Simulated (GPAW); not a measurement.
# CdI2 (P-3m1) in GPAW: notebook

The runs below take CdI2 through band structure, with PBE, PBEsol.

All numbers are computed with GPAW 26.7.0; they aren't measurements. Logs are shortened: lines on timing, memory, paths and dates and some standing lists are left out, and cuts for length are marked. The log counts tension as positive stress, the text compression.

## Step 1: The structure

Symmetry: P-3m1, No. 164, trigonal system. The conventional cell has a = 4.244 Å, b = 4.244 Å, c = 6.859 Å, α = 90.00°, β = 90.00°, γ = 120.00°. I (site symmetry 3m) is surrounded by 3 Cd at 2.99 Å. Cd (site symmetry -3m) is surrounded by 6 I at 2.99 Å.

## Step 2: Band structure, PBE

Input file run.py:

```python
from ase import Atoms
from ase.dft.bandgap import bandgap
from ase.io import write
from ase.units import GPa
from gpaw import GPAW, PW

atoms = Atoms(['I', 'I', 'Cd'],
              cell=[[4.244, 0.0, 0.0],
                    [-2.122, 3.6754118137, 0.0],
                    [0.0, 0.0, 6.859]],
              scaled_positions=[[0.6666666667, 0.3333333333, 0.7508],
                                [0.3333333333, 0.6666666667, 0.2492],
                                [0.0, 0.0, 0.0]],
              pbc=True)

calc = GPAW(mode=PW(600),
            xc='PBE',
            kpts={'size': (6, 6, 3), 'gamma': True},
            occupations={'name': 'fermi-dirac', 'width': 0.05},
            nbands=24,
            convergence={'density': 1e-05, 'energy': 1e-05},
            maxiter=150,
            txt='gpaw.txt')
atoms.calc = calc
energy = atoms.get_potential_energy()
forces = atoms.get_forces()
stress = atoms.get_stress()
calc.write('gs.gpw')
write('result.traj', atoms)
print(f'Energy: {energy:.6f} eV')
print('Forces (eV/A):')
print(forces.round(4))
print('Stress (GPa):', (stress / GPa).round(3))
print('Fermi level:', round(calc.get_fermi_level(), 4), 'eV')
print(f'Gap: {bandgap(calc)[0]:.4f} eV, direct: {bandgap(calc, direct=True)[0]:.4f} eV')

path = atoms.cell.bandpath('GMKGALHA,LM,KH', npoints=100, eps=1e-4)
bs_calc = calc.fixed_density(kpts=path, symmetry='off', nbands=42,
                             convergence={'bands': 'CBM+6.0', 'eigenstates': 1e-6}, txt='bands.txt')
bs = bs_calc.band_structure()
bs.write('bs.json')
print(f'Gap on the path: {bandgap(bs_calc)[0]:.4f} eV')
```

Potentials or basis: GPAW PAW data sets (gpaw-data 1.2.1), pw.

On the command line:

```console
OMP_NUM_THREADS=1 python run.py
```

gpaw.txt:

```text
__  _  _
 | _ |_)|_||  |
 |__||  | ||/\| - 26.7.0

Input parameters:
  mode=PW(ecut=600.0),
  convergence={'density': 1e-05, 'energy': 1e-05},
  kpts=MonkhorstPack(size=(6, 6, 3), gamma=True),
  maxiter=150,
  nbands=24,
  occupations=Occupations(name='fermi-dirac', width=0.05),
  xc=XC(name='PBE')

Diagonalizing LCAO Hamiltonian
Converting LCAO to pw mode

             I

         I

       Cd

Atoms  # Å, Bohr magnetons
|   | symbol |         x |        y |        z |    initial magnetic moments |
|---|--------|-----------|----------|----------|-----------------------------|
| 0 |      I |  2.122000 | 1.225137 | 5.149737 | ( 0.0000,  0.0000,  0.0000) |
| 1 |      I | -0.000000 | 2.450275 | 1.709263 | ( 0.0000,  0.0000,  0.0000) |
| 2 |     Cd |  0.000000 | 0.000000 | 0.000000 | ( 0.0000,  0.0000,  0.0000) |

Unit cell  # Å
| periodic |         x |        y |        z |  lengths |     angles |
|----------|-----------|----------|----------|----------|------------|
|      yes |  4.244000 | 0.000000 | 0.000000 | 4.244000 |  90.000000 |
|      yes | -2.122000 | 3.675412 | 0.000000 | 4.244000 |  90.000000 |
|      yes |  0.000000 | 0.000000 | 6.859000 | 6.859000 | 120.000000 |

Number of symmetries: 12
Symmetry operations  # r_c * U_cc + t_c -> r_c
|    | kind |            matrix            |
|----|------|------------------------------|
|  0 |  σ   |  1, 1, 0,  0,-1, 0,  0, 0, 1 |
|  1 |  S6  |  1, 1, 0, -1, 0, 0,  0, 0,-1 |
|  2 |  E   |  1, 0, 0,  0, 1, 0,  0, 0, 1 |
|  3 |  C2  |  1, 0, 0, -1,-1, 0,  0, 0,-1 |
|  4 |  C2  |  0, 1, 0,  1, 0, 0,  0, 0,-1 |
|  5 |  C3  |  0, 1, 0, -1,-1, 0,  0, 0, 1 |
|  6 |  S6  |  0,-1, 0,  1, 1, 0,  0, 0,-1 |
|  7 |  σ   |  0,-1, 0, -1, 0, 0,  0, 0, 1 |
|  8 |  σ   | -1, 0, 0,  1, 1, 0,  0, 0, 1 |
|  9 |  i   | -1, 0, 0,  0,-1, 0,  0, 0,-1 |
| 10 |  C3  | -1,-1, 0,  1, 0, 0,  0, 0, 1 |
| 11 |  C2  | -1,-1, 0,  0, 1, 0,  0, 0,-1 |

BZ-sampling:
  Number of BZ points: 108
  Number of IBZ points: 17

  Monkhorst-Pack size: [6, 6, 3]
  Monkhorst-Pack shift: [0.08333333333333333, 0.08333333333333333, 0.0]

K-points  # in reciprocal-cell coordinates
|     |                                coordinates |     weight |
|-----|--------------------------------------------|------------|
|   0 | (  0.00000000,   0.00000000,   0.00000000) | 0.00925926 |
|   1 | (  0.00000000,   0.00000000,   0.33333333) | 0.01851852 |
|   2 | (  0.16666667,   0.00000000,  -0.33333333) | 0.05555556 |
|   3 | (  0.16666667,   0.00000000,   0.00000000) | 0.05555556 |
|   4 | (  0.16666667,   0.00000000,   0.33333333) | 0.05555556 |
|   5 | (  0.33333333,  -0.16666667,   0.00000000) | 0.05555556 |
|   6 | (  0.33333333,  -0.16666667,   0.33333333) | 0.11111111 |
|   7 | (  0.33333333,   0.00000000,  -0.33333333) | 0.05555556 |
|   8 | (  0.33333333,   0.00000000,   0.00000000) | 0.05555556 |
|   9 | (  0.33333333,   0.00000000,   0.33333333) | 0.05555556 |
| ... |                                            |            |
|  16 | (  0.50000000,   0.50000000,   0.33333333) | 0.05555556 |

Plane wave coefficients: 3609
Cutoff: 600.0 eV

Spin-components: 1 (collinear spins)
Bands:           24
Projectors:      16
Spin-degeneracy: 2
Datatype:        complex128

Parallelization:
  kpt:    1
  domain: 1
  band:   1

Density:
  Valence electrons: 26.0
  Components: 1
  Grid points: [24 24 40]
  Charge: 0.0  # |e|

Potential:
  Grid points: [24 24 40]

species:
  I:
    name:    Iodine
    Z:       53.0
    valence: 7
    core:    46
    charge:  0.0  # [|e|]
    compensation charges:
      type: gauss
      rc: 0.37  # [Å]
      lmax: 2
    cutoffs:
      filter: 2.06  # [Å]
      core: 2.90  # [Å]
    projectors
    | kind |    occ | energy [eV] | rcut [Å] |
    |------|--------|-------------|----------|
    |   5s |  2.000 |     -17.382 |    1.164 |
    |   5p |  5.000 |      -7.088 |    1.164 |
    |    s |        |       9.829 |    1.164 |
    |    p |        |      20.123 |    1.164 |
    |    d |        |       0.000 |    1.164 |

    Using partial waves for I as LCAO basis

  Cd:
    name:    Cadmium
    Z:       48.0
    valence: 12
    core:    36
    charge:  0.0  # [|e|]
    compensation charges:
      type: gauss
      rc: 0.38  # [Å]
      lmax: 2
    cutoffs:
      filter: 2.12  # [Å]
      core: 2.62  # [Å]
    projectors
    | kind |    occ | energy [eV] | rcut [Å] |
    |------|--------|-------------|----------|
    |   5s |  2.000 |      -5.655 |    1.191 |
    |   5p |  0.000 |      -1.186 |    1.228 |
    |   4d | 10.000 |     -11.739 |    1.164 |
    |    s |        |      21.556 |    1.191 |
    |    p |        |      26.026 |    1.228 |
    |    d |        |      15.473 |    1.164 |

    Using partial waves for Cd as LCAO basis

Reference energy: -539254.709669  # eV

eigensolver:
  PPCG
  Converge bands: occupied
  niter=2

density mixing:
  MSR1-Mixer
  Pratt-step length: 0.05
  Maximum mixing coefficient: 0.75
  Old densities: 10
  SVD Regularization: 0.005
  Good broyden scale: 1.0
  Trust region scale: 1.0
  Backstep threshold: 4.0
  History deletion threshold: 6.0
  Fourier metric: weight=20.0, sigma=0.015

occupation numbers:
  Fermi-Dirac:
    width: 0.0500  # eV

poisson solver:
  ecut: 4800.0  # eV

xc functional:
  name: PBE with 2 nearest neighbor stencil

convergence criteria:
[... 6 lines left out ...]
|iter     | |      energy | eigst |  dens |
|---------|-|-------------|-------|-------|
|iter:   1| |   -5.969720 | -0.80 |       |
|iter:   2| |   -5.889852 | -2.76 | -1.32 |
|iter:   3| |   -5.647436 | -1.75 | -1.36 |
|iter:   4| |   -5.645230 | -3.54 | -1.88 |
|iter:   5| |   -5.645164 | -4.08 | -2.43 |
|iter:   6| |   -5.645187c| -5.85 | -3.06 |
|iter:   7| |   -5.645189c| -6.83 | -3.62 |
|iter:   8| |   -5.645189c| -7.75c| -4.03 |
|iter:   9| |   -5.645189c| -8.02c| -4.72 |
|iter:  10| |   -5.645189c| -8.62c| -5.38c|

Converged in 10 steps
Energy contributions relative to reference atoms: (reference = -539254.709669)

Energy contributions:
  Kinetic:          24.722476
  Coulomb:         -21.972745
  Zero:              0.015290
  External:          0.000000
  Xc:               -8.410209
  Entropy:          -0.000000
  Spinorbit:         0.000000
  ----------------------------
  Free energy:      -5.645189
  Extrapolated:     -5.645189

dipole moment: (-6.938593, -12.017995, -22.427808)  # |e|*Ang

Fermi level: 4.247
Eigenvalues  # (at kpt = [0.000, 0.000, 0.000])
| band index |      eig [eV] | occ [0-2] |
|------------|---------------|-----------|
|          0 |        -9.208 |     2.000 |
|        ... |               |           |
|          5 |        -4.433 |     2.000 |
|          6 |        -4.433 |     2.000 |
|          7 |        -0.840 |     2.000 |
|          8 |         2.578 |     2.000 |
|          9 |         2.578 |     2.000 |
|         10 |         2.746 |     2.000 |
[... 8 lines left out ...]
|         19 |        12.149 |     0.000 |
|         20 |        12.149 |     0.000 |
|        ... |               |           |
|         23 |        13.215 |     0.000 |

Gap: 2.433 eV
Transition (v -> c):
  (s=0, k=3, n=12, [0.17, 0.00, 0.00]) -> (s=0, k=16, n=13, [0.50, 0.50, 0.33])
Direct/indirect transitions are different
Direct gap: 2.638 eV
Transition at: (s=0, k=0, n=12, [0.00, 0.00, 0.00])

Forces  # eV/Ang
|        x |       y |        z |
|----------|---------|----------|
| -0.00000 | 0.00000 | -0.11332 |  # I    0
|  0.00000 | 0.00000 |  0.11332 |  # I    1
|  0.00000 | 0.00000 |  0.00000 |  # Cd   2

Stress tensor  # eV/Ang^3
|         x |         y |         z |
|-----------|-----------|-----------|
| -0.011481 |  0.000000 |  0.000000 |
|  0.000000 | -0.011481 | -0.000000 |
|  0.000000 | -0.000000 | -0.011603 |

# Writing to gs.gpw (mode='')
```

Run time: 2.3 min. Hardware: 1 thread of Arm Neoverse V2, shared host; peak memory 0.54 GiB.

Results:

| Quantity | Value |
| --- | --- |
| Free energy | -5.6452 eV |
| Pressure | 1.8 GPa |
| Largest force | 0.113 eV/Å |
| Band gap on the k mesh | 2.43 eV, indirect (least direct gap 2.64 eV) |
| Band gap along the path | 2.40 eV, indirect (least direct gap 2.64 eV) |

Forces on the atoms (eV/Å):
```
I    0.000  0.000 -0.113
I    0.000  0.000  0.113
Cd   0.000  0.000  0.000
```

Levels at the corners of the path, in eV from the valence-band top:
```
point  band 9  band 10  band 11  band 12  band 13  band 14  band 15  band 16  band 17  band 18
    Γ   -0.31    -0.31    -0.15    -0.15    -0.13     2.50     4.47     6.36     6.36     8.47
    M   -2.76    -1.99    -1.53    -0.69    -0.12     2.69     5.02     5.97     6.53     7.62
    K   -2.17    -2.17    -1.94    -1.08    -1.08     2.72     7.05     7.05     7.44     7.90
    Γ   -0.31    -0.31    -0.15    -0.15    -0.13     2.50     4.47     6.36     6.36     8.47
    A   -1.59    -0.44    -0.44     0.00     0.00     3.63     4.52     6.15     6.15     7.86
    L   -3.19    -1.33    -1.21    -0.48    -0.44     2.40     4.95     5.84     6.67     7.32
    H   -2.66    -2.66    -2.29    -0.25    -0.25     3.49     5.56     5.56     7.13     7.88
    A   -1.59    -0.44    -0.44     0.00     0.00     3.63     4.52     6.15     6.15     7.86
    L   -3.19    -1.33    -1.21    -0.48    -0.44     2.40     4.95     5.84     6.67     7.32
    M   -2.76    -1.99    -1.53    -0.69    -0.12     2.69     5.02     5.97     6.53     7.62
    K   -2.17    -2.17    -1.94    -1.08    -1.08     2.72     7.05     7.05     7.44     7.90
    H   -2.66    -2.66    -2.29    -0.25    -0.25     3.49     5.56     5.56     7.13     7.88
```

Caveat: spin-orbit coupling is left out, which moves the levels of the heavy elements; this functional lacks dispersion, which binds the layers, so the pressure and a relaxed spacing across them are unreliable.

## Step 3: Band structure, PBEsol

run.py: that of step 2 with these lines changed.

```diff
@@ -4,3 +4,5 @@
 from ase.units import GPa
-from gpaw import GPAW, PW
+from gpaw import GPAW, PW, setup_paths
+
+setup_paths.insert(0, '.')
 
@@ -16,3 +18,3 @@
 calc = GPAW(mode=PW(600),
-            xc='PBE',
+            xc='PBEsol',
             kpts={'size': (6, 6, 3), 'gamma': True},
```

Potentials or basis: PAW data sets generated in the run's folder for this functional, pw.

On the command line:

```console
gpaw-setup -f PBEsol Cd I
OMP_NUM_THREADS=1 python run.py
```

It took 2.4 min on 1 thread of Arm Neoverse V2, shared host; peak memory 0.54 GiB.

Results (log left out):

```yaml
Free_energy: -6.5278 eV
Pressure: -0.4 GPa
Largest_force: 0.103 eV/Å
Band_gap_on_the_k_mesh: 2.36 eV, indirect (least direct gap 2.52 eV)
Band_gap_along_the_path: 2.32 eV, indirect (least direct gap 2.52 eV)
```

Forces on the atoms (eV/Å):
```
I    0.000  0.000  0.103
I    0.000  0.000 -0.103
Cd   0.000  0.000  0.000
```

Stress tensor (GPa, compression positive):
```
-0.46  0.00  0.00
 0.00 -0.46  0.00
 0.00  0.00 -0.28
```

Levels at the corners of the path, in eV from the valence-band top:
| point | band 10 | band 11 | band 12 | band 13 | band 14 | band 15 | band 16 | band 17 |
| --- | --- | --- | --- | --- | --- | --- | --- | --- |
| Γ | -0.32 | -0.15 | -0.15 | -0.14 | 2.38 | 4.33 | 6.28 | 6.28 |
| M | -2.02 | -1.55 | -0.71 | -0.12 | 2.62 | 4.89 | 5.85 | 6.46 |
| K | -2.21 | -1.97 | -1.10 | -1.10 | 2.65 | 6.96 | 6.96 | 7.33 |
| Γ | -0.32 | -0.15 | -0.15 | -0.14 | 2.38 | 4.33 | 6.28 | 6.28 |
| A | -0.44 | -0.44 | 0.00 | 0.00 | 3.55 | 4.38 | 6.07 | 6.07 |
| L | -1.35 | -1.24 | -0.49 | -0.44 | 2.33 | 4.82 | 5.74 | 6.56 |
| H | -2.70 | -2.33 | -0.26 | -0.26 | 3.45 | 5.45 | 5.45 | 7.03 |
| A | -0.44 | -0.44 | 0.00 | 0.00 | 3.55 | 4.38 | 6.07 | 6.07 |
| L | -1.35 | -1.24 | -0.49 | -0.44 | 2.33 | 4.82 | 5.74 | 6.56 |
| M | -2.02 | -1.55 | -0.71 | -0.12 | 2.62 | 4.89 | 5.85 | 6.46 |
| K | -2.21 | -1.97 | -1.10 | -1.10 | 2.65 | 6.96 | 6.96 | 7.33 |
| H | -2.70 | -2.33 | -0.26 | -0.26 | 3.45 | 5.45 | 5.45 | 7.03 |

Caveat: spin-orbit coupling is left out, which moves the levels of the heavy elements; this functional lacks dispersion, which binds the layers, so the pressure and a relaxed spacing across them are unreliable.
